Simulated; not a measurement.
# From three elastic constants to directional properties of RbCl

Computed with DFT LDA, scalar-relativistic, plane waves, PAW. Cutoff 420 eV, 6×6×6 k-points (Γ-centred), fixed occupations. No spin polarisation.

The cell, relaxed at this level:
Space group Pm-3m (No. 221). a = 3.785 Å, b = 3.785 Å, c = 3.785 Å, α = 90.00°, β = 90.00°, γ = 90.00°
```json
{"atom": "Rb", "site": "1a", "symmetry": "m-3m", "x": "0.0000", "y": "0.0000", "z": "0.0000"}
{"atom": "Cl", "site": "1b", "symmetry": "m-3m", "x": "0.5000", "y": "0.5000", "z": "0.5000"}
```

With ions relaxed, on the cubic axes: C11 = 52.6, C12 = 14.1, C44 = 13.3 GPa. The density is 3.704 g/cm³.

Question: Is the crystal stable against strain, and how anisotropic is it?

Answer: Born's conditions hold: C11 + 2C12 = 80.7, C11 − C12 = 38.5 and C44 = 13.3 GPa are all positive. B = (C11 + 2C12)/3 = 26.9 GPa. The two shear moduli are C44 and C′ = (C11 − C12)/2 = 19.2 GPa, so Zener's ratio is A = C44/C′ = 0.69: the shear C44 is the soft one, as in NaCl, KCl, the halide perovskites and the bcc metals V, Nb, Cr and Mo. The Cauchy pressure C12 − C44 is 0.7 GPa; it would vanish for pair forces between atoms on inversion centres at zero pressure, and here it is small.

Question: Give the sound speeds along the three symmetry directions.

Answer: The Christoffel equation gives ρv² for each branch:
```tsv
direction	branch	ρv²	GPa	v (m/s)
[100]	L	C11	52.6	3767
[100]	T (×2)	C44	13.3	1897
[110]	L	(C11 + C12 + 2C44)/2	46.6	3549
[110]	T, u ∥ [001]	C44	13.3	1897
[110]	T, u ∥ [1-10]	(C11 − C12)/2	19.2	2280
[111]	L	(C11 + 2C12 + 4C44)/3	44.7	3473
[111]	T (×2)	(C11 − C12 + C44)/3	17.3	2160
```

Question: How does Young's modulus depend on direction?

Answer: Inverting gives S11 = 21.448, S12 = -4.526, S44 = 75.019 TPa⁻¹. Along a unit vector (l, m, n), 1/E = S11 − 2(S11 − S12 − S44/2)(l²m² + m²n² + n²l²), where the last bracket is 0, 1/4 and 1/3 for [100], [110] and [111]: E = 47, 37 and 34 GPa. With A < 1 the cube edge is stiffest. For a film on (001), the biaxial modulus is C11 + C12 − 2C12²/C11 = 59 GPa and the normal strain is −2C12/C11 = -0.54 times the in-plane one.

This CsCl-type form isn't the usual stable structure of the compound.

Wall time of the runs: LDA elastic-constant run (2 atoms), 6.3 s; LDA phonon run, 8.2 s. They ran on one thread (processor not recorded). The times give a sense of scale, and aren't a controlled comparison. The program was a development build.
